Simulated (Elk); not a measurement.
**Momentum density of Al (P6_3/mmc)**

```yaml
crystal:
  lattice:
    - [2.81246, 0.00000, 0.00000]
    - [-1.40623, 2.43566, 0.00000]
    - [0.00000, 0.00000, 4.86685]
  atoms:
    - { symbol: Al, position: [0.66667, 0.33333, 0.75000] }
    - { symbol: Al, position: [0.33333, 0.66667, 0.25000] }
```

Computed, not measured; unless marked otherwise by LDA, all-electron APW+lo in Elk 11.2.3 with local patches, scalar-relativistic. k mesh 12×12×6, Fermi-Dirac smearing of 0.054 eV, RKmax 7.5. Cell and positions are as listed in the database, not relaxed. This phase needn't be the one found at ambient conditions.

The momentum density of the 18 electrons in bands (cores left out) is summed up to 8 bohr⁻¹ and integrated over planes: J(p) = ∬ ρ(p) d²p⊥, in electrons a cell per bohr⁻¹, impulse approximation, no correlation correction.

**Question.** What are the directional profiles (Cartesian directions)?

**Answer.** 

```json
{"p (bohr⁻¹)": "0.00", "J[x]": "6.551", "J[y]": "6.591", "J[z]": "6.539"}
{"p (bohr⁻¹)": "0.25", "J[x]": "6.168", "J[y]": "6.108", "J[z]": "6.090"}
{"p (bohr⁻¹)": "0.50", "J[x]": "5.254", "J[y]": "5.240", "J[z]": "5.219"}
{"p (bohr⁻¹)": "0.75", "J[x]": "3.585", "J[y]": "3.600", "J[z]": "3.625"}
{"p (bohr⁻¹)": "1.00", "J[x]": "2.038", "J[y]": "2.055", "J[z]": "2.055"}
{"p (bohr⁻¹)": "1.25", "J[x]": "1.926", "J[y]": "1.917", "J[z]": "1.916"}
{"p (bohr⁻¹)": "1.50", "J[x]": "1.777", "J[y]": "1.771", "J[z]": "1.773"}
{"p (bohr⁻¹)": "1.75", "J[x]": "1.610", "J[y]": "1.610", "J[z]": "1.612"}
{"p (bohr⁻¹)": "2.00", "J[x]": "1.421", "J[y]": "1.437", "J[z]": "1.438"}
{"p (bohr⁻¹)": "2.25", "J[x]": "1.249", "J[y]": "1.254", "J[z]": "1.253"}
{"p (bohr⁻¹)": "2.50", "J[x]": "1.092", "J[y]": "1.088", "J[z]": "1.087"}
{"p (bohr⁻¹)": "2.75", "J[x]": "0.939", "J[y]": "0.931", "J[z]": "0.930"}
{"p (bohr⁻¹)": "3.00", "J[x]": "0.793", "J[y]": "0.784", "J[z]": "0.784"}
{"p (bohr⁻¹)": "3.25", "J[x]": "0.655", "J[y]": "0.665", "J[z]": "0.664"}
{"p (bohr⁻¹)": "3.50", "J[x]": "0.551", "J[y]": "0.557", "J[z]": "0.557"}
{"p (bohr⁻¹)": "3.75", "J[x]": "0.463", "J[y]": "0.463", "J[z]": "0.463"}
{"p (bohr⁻¹)": "4.00", "J[x]": "0.391", "J[y]": "0.388", "J[z]": "0.388"}
```

**Question.** How many electrons have |p| along the first direction under 4 bohr⁻¹?

**Answer.** Twice the area under J[x] is 16.50 (the cutoff trims the planes, and the coarse grid in p adds an error of a per cent or so) of 18; the rest lies at higher momentum, in the tails that orthogonality to the cores and any tightly bound shells give, or beyond the cutoff.

Caveats: this read-out of Elk was held against a second program or published values on a few crystals only; momentum cutoff trims the tails of tight shells; anisotropy of a metal carries mesh noise.

Timing: the Elk run behind this (2 atoms in its input, one SCF iteration) took 52 s of wall time on one thread of Arm Neoverse V2. Command: `OMP_NUM_THREADS=1 elk`. The host was shared with other jobs.
